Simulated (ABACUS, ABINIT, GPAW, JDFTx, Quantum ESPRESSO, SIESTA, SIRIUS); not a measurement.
# One calculation of BiClO, 7 ways

```xyz
6
Lattice="3.8855 0.0000 0.0000 0.0000 3.8855 0.0000 0.0000 0.0000 7.3489" Properties=species:S:1:pos:R:3 pbc="T T T"
Bi    0.0000    1.9428    4.9308
Bi    1.9428    0.0000    2.4181
Cl    1.9428    0.0000    6.2671
Cl    0.0000    1.9428    1.0818
O     1.9428    1.9428    3.6745
O     0.0000    0.0000    3.6745
```

Alike in all runs: task single point; functional PBEsol; k mesh 7 × 7 × 4; occupations fermi-dirac, width 0.05 eV; no spin polarisation; no spin-orbit coupling. Pressure is positive in compression and, in plane waves, holds the error of the finite cutoff.

```tsv
program and potentials	plane-wave cutoff (eV)	notes	pressure (GPa)	largest force (eV/Å)
JDFTx, PseudoDojo-SR-PBEsol-0.4.1-standard with smoothed tails	1143	-	0.26	0.191
ABACUS, PseudoDojo NC SR 0.4.1 PBEsol standard, plane waves	1143	-	0.26	0.194
GPAW, PAW data sets generated for this functional	800	-	-0.48	0.090
SIRIUS, PseudoDojo 0.4.1 PBEsol standard (scalar relativistic)	1152	-	0.26	0.188
ABINIT, PseudoDojo NC SR PBEsol v0.4.1 standard	1143	-	0.26	0.190
Quantum ESPRESSO, PseudoDojo 0.4.1 SR PBEsol standard	1143	-	0.24	0.190
SIESTA, files PseudoDojo sr-pbesol-0.4.1-standard, DZP (energy shift 0.003 Ry; two zetas on semicore shells)	-	atomic basis	2.51	0.711
```

Force on atom 1 (Bi), eV/Å:

| program and potentials | x | y | z |
| --- | --- | --- | --- |
| JDFTx, PseudoDojo-SR-PBEsol-0.4.1-standard with smoothed tails | 0.000 | 0.000 | 0.191 |
| ABACUS, PseudoDojo NC SR 0.4.1 PBEsol standard, plane waves | 0.000 | 0.000 | 0.194 |
| GPAW, PAW data sets generated for this functional | 0.000 | 0.000 | 0.073 |
| SIRIUS, PseudoDojo 0.4.1 PBEsol standard (scalar relativistic) | 0.000 | 0.000 | 0.188 |
| ABINIT, PseudoDojo NC SR PBEsol v0.4.1 standard | 0.000 | 0.000 | 0.190 |
| Quantum ESPRESSO, PseudoDojo 0.4.1 SR PBEsol standard | 0.000 | 0.000 | 0.190 |
| SIESTA, files PseudoDojo sr-pbesol-0.4.1-standard, DZP (energy shift 0.003 Ry; two zetas on semicore shells) | 0.000 | 0.000 | 0.711 |

The pressure spans -0.48 (GPAW, PAW data sets generated for this functional) to 2.51 GPa (SIESTA, files PseudoDojo sr-pbesol-0.4.1-standard, DZP (energy shift 0.003 Ry; two zetas on semicore shells)). The pressure on the cell as given of SIESTA, files PseudoDojo sr-pbesol-0.4.1-standard, DZP (energy shift 0.003 Ry; two zetas on semicore shells) lies far from the others; the cause wasn't traced. Rows in atomic bases carry the error of their basis and grid, which can be large.

Differences between rows come from potentials, basis sets and numerical settings, since the functional is the same but for its coding. Runs on potential files found faulty are left out.

Wall time with 6 atoms in the input: PBEsol single point in Quantum ESPRESSO, 2 min on 2 MPI ranks. The hosts were shared with other jobs. The version of Quantum ESPRESSO was 7.5.
